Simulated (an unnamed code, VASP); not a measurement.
# Sr3SnO: VASP beside the unnamed code

File INCAR:

```
PREC = Accurate
ENCUT = 580
EDIFF = 1E-6
ISMEAR = -1
SIGMA = 0.05
LREAL = F
LASPH = T
NELM = 80
ALGO = Fast
ISIF = 3
LWAVE = F
LCHARG = F
GGA = PE
IBRION = 2
NSW = 60
EDIFFG = -0.005
```

File KPOINTS:

```
regular mesh
0
Gamma
  5 5 5
```

The input POSCAR:

```
Sr3SnO
1.0
    5.1200000000      0.0000000000      0.0000000000
    0.0000000000      5.1200000000      0.0000000000
    0.0000000000      0.0000000000      5.1200000000
Sn Sr O
1 3 1
Direct
    0.0000000000      0.0000000000      0.0000000000
    0.5000000000      0.5000000000      0.0000000000
    0.5000000000      0.0000000000      0.5000000000
    0.0000000000      0.5000000000      0.5000000000
    0.5000000000      0.5000000000      0.5000000000
```

File input.yaml:

```yaml
crystal:
  lattice:
    - [5.12, 0.0, 0.0]
    - [0.0, 5.12, 0.0]
    - [0.0, 0.0, 5.12]
  atoms:
    - { symbol: Sn, position: [0.0, 0.0, 0.0] }
    - { symbol: Sr, position: [0.5, 0.5, 0.0] }
    - { symbol: Sr, position: [0.5, 0.0, 0.5] }
    - { symbol: Sr, position: [0.0, 0.5, 0.5] }
    - { symbol: O, position: [0.5, 0.5, 0.5] }
hamiltonian:
  xc: pbe
  pseudopotentials: { kind: paw }
kpoints:
  mp_grid: { grid: [5, 5, 5] }
scf:
  occupations: { method: fermi_dirac, width: 0.05 }
output:
  forces: true
  stress: true
relax:
  f_tol: 0.01
  max_steps: 40
  cell: { stress_tol: 0.05 }
```

Alike in both runs: task relaxation of cell and atoms; functional PBE; k mesh 5 × 5 × 5; occupations fermi-dirac, width 0.05 eV; no spin polarisation.

|  | VASP | unnamed code |
| --- | --- | --- |
| version | VASP 6.6.1 | unnamed code |
| potentials or method | VASP PAW PBE potentials, release 64 (Sn, Sr_sv, O) | unnamed-code PAW |
| plane-wave cutoff (eV) | 580 | 420 |
| valence electrons in the cell | 40 | 50 |

VASP gave:

| Item | Value |
| --- | --- |
| relaxed volume (Å³/atom) | 27.83 |
| relaxed cell length with the largest relative difference (Å) | 5.182 |
| energy change over the relaxation (meV/atom) | -5 |

Task: What did the unnamed code give for the same quantities?

Result: Relaxed volume (Å³/atom): 27.68; relaxed cell length with the largest relative difference (Å): 5.173; energy change over the relaxation (meV/atom): -4.

The two sets of potentials don't hold the same shells in valence.

Caveats: the plane-wave basis is chosen anew once the cell has moved, so the energies of steps on either side of that aren't comparable (unnamed code). PBE usually gives volumes a little too large and moduli too small. Zero-point motion and thermal expansion aren't in these numbers.

Cost of the runs:

|  | VASP | unnamed code |
| --- | --- | --- |
| wall time | not given | 11 s |
| run on | 1 core | 2 threads |
| processor | Intel Xeon Platinum 8259CL (Skylake/Cascade Lake) | Intel Xeon at 2.5 GHz (Skylake/Cascade Lake) |
| launch command | `mpirun -np 1 vasp_std > vasp.out` | `dft run input.yaml --threads 2 --pin off --max-ram 5632MiB --backend cpu --events-out ev --progress --plain --runs-dir out` |

Each time is that of a single run on a host shared with other jobs, which can slow it. The unnamed code's time covers its whole relaxation, of 4 steps. The unnamed code was a development build.
